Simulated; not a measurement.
From formation energies to a reaction energy: ZnO2

All numbers below come from DFT PBE, scalar-relativistic, plane waves, PAW. Settings: cutoff 420 eV, Γ-centred meshes spaced at most about 0.3 Å⁻¹ (2π included), Gaussian smearing. No spin polarisation.

Formation energies are uncorrected and refer to the elements' standard structures at the same level (O₂ as a molecule).

Temperature and zero-point effects are left out.

A trial structure of ZnO2 (reached from: a cell proposed by chemical analogy; relaxed: space group Pa-3 (No. 205), a = 4.949 Å) has a formation energy of -0.713 eV/atom. It holds O–O pairs (shortest 1.49 Å, as in peroxide). At its composition the lowest mixture among the elements and 3 reference phases computed alike (others may be missing) consists of these:

| phase | source | ΔE_f (eV/atom) |
| --- | --- | --- |
| O2 (gas) | element | 0.000 |
| ZnO (P6_3mc) | Materials Project | -1.424 |

Q: Write the balanced decomposition and find its energy per atom, per formula unit and per mole of formula units.

A: Balancing Zn and O gives 2 ZnO2 → O2 + 2 ZnO. The left side holds 6 atoms, and the products take 2/6 (O2) and 4/6 (ZnO) of them. The mixture therefore lies at 2/6 × (0.000) + 4/6 × (-1.424) = -0.949 eV/atom. The reaction energy is -0.949 − (-0.713) = -0.236 eV/atom. Times 3 atoms that is -0.708 eV per ZnO2, and times 96.485 it is -68 kJ per mole of ZnO2. Decomposition is downhill, so the trial structure is unstable against this mixture. Entropy of the gas would favour the products further at finite temperature.
